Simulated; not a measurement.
# Sensitivity of the gradients in SiH8N2F6 to the input

This input was run with an electronic-structure code:

```yaml
crystal:
  lattice:
    - [5.8955, 0.0, 0.0]
    - [-2.94775, 5.105652768, 0.0]
    - [0.0, 0.0, 9.599]
  atoms:
    - { symbol: Si, position: [0.3333333333, 0.6666666667, 0.2435952184] }
    - { symbol: Si, position: [0.6666666667, 0.3333333333, 0.7435952184] }
    - { symbol: H, position: [0.5715099904, 0.1430199808, 0.403404542] }
    - { symbol: H, position: [0.4284900096, 0.5715099904, 0.903404542] }
    - { symbol: H, position: [0.8569800192, 0.4284900096, 0.403404542] }
    - { symbol: H, position: [0.4284900096, 0.8569800192, 0.903404542] }
    - { symbol: H, position: [0.5715099904, 0.4284900096, 0.403404542] }
    - { symbol: H, position: [0.1430199808, 0.5715099904, 0.903404542] }
    - { symbol: H, position: [0.8093423705, 0.9046711852, 0.5541086958] }
    - { symbol: H, position: [0.9046711852, 0.8093423705, 0.0541086958] }
    - { symbol: H, position: [0.0953288148, 0.9046711852, 0.5541086958] }
    - { symbol: H, position: [0.1906576295, 0.0953288148, 0.0541086958] }
    - { symbol: H, position: [0.0953288148, 0.1906576295, 0.5541086958] }
    - { symbol: H, position: [0.9046711852, 0.0953288148, 0.0541086958] }
    - { symbol: H, position: [0.6666666667, 0.3333333333, 0.2612260371] }
    - { symbol: H, position: [0.3333333333, 0.6666666667, 0.7612260371] }
    - { symbol: H, position: [0.0, 0.0, 0.6961924678] }
    - { symbol: H, position: [0.0, 0.0, 0.1961924678] }
    - { symbol: "N", position: [0.6666666667, 0.3333333333, 0.3682620452] }
    - { symbol: "N", position: [0.3333333333, 0.6666666667, 0.8682620452] }
    - { symbol: "N", position: [0.0, 0.0, 0.5890579637] }
    - { symbol: "N", position: [0.0, 0.0, 0.0890579637] }
    - { symbol: F, position: [0.0583300014, 0.5291650007, 0.1408543571] }
    - { symbol: F, position: [0.5291650007, 0.0583300014, 0.6408543571] }
    - { symbol: F, position: [0.4708349993, 0.5291650007, 0.1408543571] }
    - { symbol: F, position: [0.9416699986, 0.4708349993, 0.6408543571] }
    - { symbol: F, position: [0.4708349993, 0.9416699986, 0.1408543571] }
    - { symbol: F, position: [0.5291650007, 0.4708349993, 0.6408543571] }
    - { symbol: F, position: [0.1955478034, 0.3910956067, 0.3477844943] }
    - { symbol: F, position: [0.8044521966, 0.1955478034, 0.8477844943] }
    - { symbol: F, position: [0.6089043933, 0.8044521966, 0.3477844943] }
    - { symbol: F, position: [0.8044521966, 0.6089043933, 0.8477844943] }
    - { symbol: F, position: [0.1955478034, 0.8044521966, 0.3477844943] }
    - { symbol: F, position: [0.3910956067, 0.1955478034, 0.8477844943] }
kpoints:
  mp_grid: { grid: [4, 4, 3] }
scf:
  occupations: { method: fermi_dirac, width: 0.02 }
  max_iter: 100
hamiltonian:
  xc: pbe
  pseudopotentials: { kind: paw }
  hubbard: { sites: [{ species: F, l: p, u_eff: 40.0 }] }
output:
  forces: true
  stress: true
  populations: true
  efg:
    quadrupole_moments_barn: { H: 0.00285783, "N": 0.02044 }
    contact_densities: true
```

```sh
dft run input.yaml --threads 1 --pin off --max-ram 3072MiB --backend cpu --events-out ev --progress --plain --runs-dir out
```

It converged. Of its output the block on the nuclei alone is shown, without the SCF iterations, energies, forces and stress (one atom of each set):

```
--- PAW observables at the nuclei: V_zz in 10²¹ V/m², potentials from the cell's mean, atoms counted from 1 ---
  atom   1  Si V_zz =    +0.010501   η = 0.0000   by run symmetry: allowed
            electrostatic potential = -1341.473546 V   contact ρ = 12785.553099 e/Å³
  atom   3  H  V_zz =    +3.104488   η = 0.0152   by run symmetry: allowed   C_q = +0.2145 MHz
            electrostatic potential = -34.026041 V   contact ρ = 3.024828 e/Å³
  atom   9  H  V_zz =    +3.071574   η = 0.0196   by run symmetry: allowed   C_q = +0.2123 MHz
            electrostatic potential = -34.089105 V   contact ρ = 2.999135 e/Å³
  atom  15  H  V_zz =    +3.111817   η = 0.0000   by run symmetry: allowed   C_q = +0.2150 MHz
            electrostatic potential = -34.114865 V   contact ρ = 3.014124 e/Å³
  atom  17  H  V_zz =    +3.131028   η = 0.0000   by run symmetry: allowed   C_q = +0.2164 MHz
            electrostatic potential = -34.058316 V   contact ρ = 3.038019 e/Å³
  atom  19  N  V_zz =    -0.155009   η = 0.0000   by run symmetry: allowed   C_q = -0.0766 MHz
            electrostatic potential = -505.763630 V   contact ρ = 1410.254318 e/Å³
  atom  21  N  V_zz =    +0.203281   η = 0.0000   by run symmetry: allowed   C_q = +0.1005 MHz
            electrostatic potential = -505.747061 V   contact ρ = 1410.277445 e/Å³
  atom  23  F  V_zz =    +5.083181   η = 0.0251   by run symmetry: allowed
            electrostatic potential = -736.911364 V   contact ρ = 3117.226071 e/Å³
  atom  29  F  V_zz =    +5.074861   η = 0.0211   by run symmetry: allowed
            electrostatic potential = -736.968923 V   contact ρ = 3117.165857 e/Å³
```

Question: Can these gradients be trusted, and how do they compare with a run on standard settings?

Answer: No. Against the standard input the change is `hamiltonian.hubbard`: not typed → {sites: [{species: F, l: p, u_eff: 40.0}]}; `scf.max_iter`: not typed → 100. A site carries the number of its first atom; V_zz in 10²¹ V/m².

| site | V_zz standard | η standard | V_zz here | η here |
| --- | --- | --- | --- | --- |
| H3 | 3.08 | 0.01 | 3.10 | 0.02 |
| H9 | 3.08 | 0.01 | 3.07 | 0.02 |
| H15 | 3.15 | 0.00 | 3.11 | 0.00 |
| H17 | 3.15 | 0.00 | 3.13 | 0.00 |
| N19 | 0.092 | 0.00 | -0.16 | 0.00 |
| N21 | 0.14 | 0.00 | 0.20 | 0.00 |
| F23 | 11.84 | 0.01 | 5.08 | 0.03 |
| F29 | 11.86 | 0.09 | 5.07 | 0.02 |

The largest change of V_zz is on F29, from 11.86 to 5.07. In per cent, |V_zz| changes by -1 to +1 on H, -57 on F (all sites that start above 0.5). V_zz changes sign on N19 (same axis). Sites with |V_zz| of 0.02 or less aren't listed. At these positions, which the reference run relaxed to, the changed run has forces up to 3.1 eV/Å, so its atoms aren't at their own equilibrium. Its pressure is -6 GPa, against 0 GPa in the reference run. The changed input holds an enormous U, so its numbers aren't properties of the crystal.

On the reference run: The lattice is static: at room temperature ammonium may turn and average the couplings of its hydrogen.

Cost: of two timed runs behind this (inputs of 34 atoms), the shorter needed 26 s of wall time and the longer 86 s, on one thread of Intel Xeon Platinum 8488C (Sapphire Rapids). The hosts were shared with other jobs. The program was a development build.
